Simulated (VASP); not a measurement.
Input of a VASP 6.6.1 run:

Contents of INCAR:

```
SYSTEM = TiSi
  ALGO = Fast
  EDIFF = 1E-6
  ENCUT = 520
  GGA = PS
  ISIF = 2
  ISMEAR = -1
  LASPH = .TRUE.
  LCHARG = .FALSE.
  LDAU = .TRUE.
  LDAUJ = 0 0
  LDAUL = 2 -1
  LDAUPRINT = 1
  LDAUTYPE = 2
  LDAUU = 4 0
  LMAXMIX = 4
  LREAL = .FALSE.
  LWAVE = .FALSE.
  NELM = 100
  PREC = Accurate
  SIGMA = 0.05
```

File KPOINTS:

```
k-points
0
G
  7 10 10
  0 0 0
```

Contents of POSCAR:

```
TiSi
1.0
    3.7989490000      0.0000000000      0.0000000000
    0.0000000000      1.8066970000      2.1394810000
    0.0000000000     -1.8066970000      2.1394810000
Ti Si
1 1
Direct
    0.0000000000      0.0448360000      0.0448360000
    0.5000000000      0.5566640000      0.5566640000
```

Potentials or basis: VASP PAW PBE potentials, release 64 (Ti_sv, Si).

Run with:

```console
$ cat potpaw_PBE.64/Ti_sv/POTCAR potpaw_PBE.64/Si/POTCAR > POTCAR
$ mpirun -np 1 vasp_std > vasp.out
```

(1) What does it give for the largest force?

(2) Estimate the pressure.

## Answers

(1) 0.056 eV/Å.

(2) 2.5 GPa.

Caveat: the PAW data sets were made with another functional, which shifts forces and pressure a little; U without spin polarisation on a metal has little footing; the U is typed as a test and isn't derived for this compound.

The PBEsol+U single point behind this (2 atoms in its input) took 86 s of wall time on one MPI rank of Intel Xeon Platinum 8488C (Sapphire Rapids). The host was shared, so the time is rough.
